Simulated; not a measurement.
The system is NiSe (Sederholmite).

```
Se Ni
1.0
     3.66130    0.00000    0.00000
    -1.83065    3.17078    0.00000
     0.00000    0.00000    5.35620
Se Ni
2 2
Direct
  0.66667 0.33333 0.75000
  0.33333 0.66667 0.25000
  0.00000 0.00000 0.50000
  0.00000 0.00000 0.00000
```

Base run:

```yaml
Program: an electronic-structure code
Functional: r2SCAN
Potentials_or_basis: built-in PAW
Cutoff: "500 eV (not typed: the program's choice for these potentials)"
k_mesh: 8 × 8 × 5
Occupations: fermi-dirac, width 0.05 eV
Spin: collinear spin, ferromagnetic start
Starting_moments: "[0.0, 0.0, 1.0, 1.0] μB"
```

Its results: band gap on the k mesh 0.09 eV, indirect (least direct gap 0.53 eV); pressure 3.7 GPa; net moment 0.00 μB per cell.

**Question.** After a change of settings the same cell gave: band gap on the k mesh none (metal or under the smearing width); pressure -6.3 GPa; net moment 0.00 μB per cell. Which change was it?
A. functional from r2SCAN to PBEsol; cutoff from 500 eV (not typed: the program's choice for these potentials) to 420 eV (not typed: the program's choice for these potentials)
B. functional from r2SCAN to RPBE; cutoff from 500 eV (not typed: the program's choice for these potentials) to 420 eV (not typed: the program's choice for these potentials)
C. functional from r2SCAN to LDA; cutoff from 500 eV (not typed: the program's choice for these potentials) to 420 eV (not typed: the program's choice for these potentials); hubbard terms from none to Ni d U = 5.3 eV; hubbard projectors from none to ortho-atomic (the default)

**Answer.** A.

Caveats: the PAW data sets come from PBE, with cores solved anew for the run's functional, which leaves a small shift of forces and pressure; the starting moments weren't kept; the magnetic or orbital state may not be the lowest (some runs); odd divisions of the mesh miss points on the zone boundary, where band edges often lie, so the gap on the mesh can be too wide (some runs).

Runs at the PBE level aren't shown here.

Time and hardware: 4 timed runs behind this (inputs of 4 atoms) took 14 s to 2.7 min of wall time each, on 2 threads of Arm Neoverse V1 or Arm Neoverse V2. Among them: RPBE band structure, 14 s; PBEsol band structure, 16 s; LDA+U band structure, 2.7 min. Launch command: `dft run input.yaml --threads 2 --pin off --max-ram 5120MiB --backend cpu --events-out ev --progress --plain --runs-dir out`. This isn't a like-for-like benchmark. The hosts were shared with other jobs. The program was a development build.
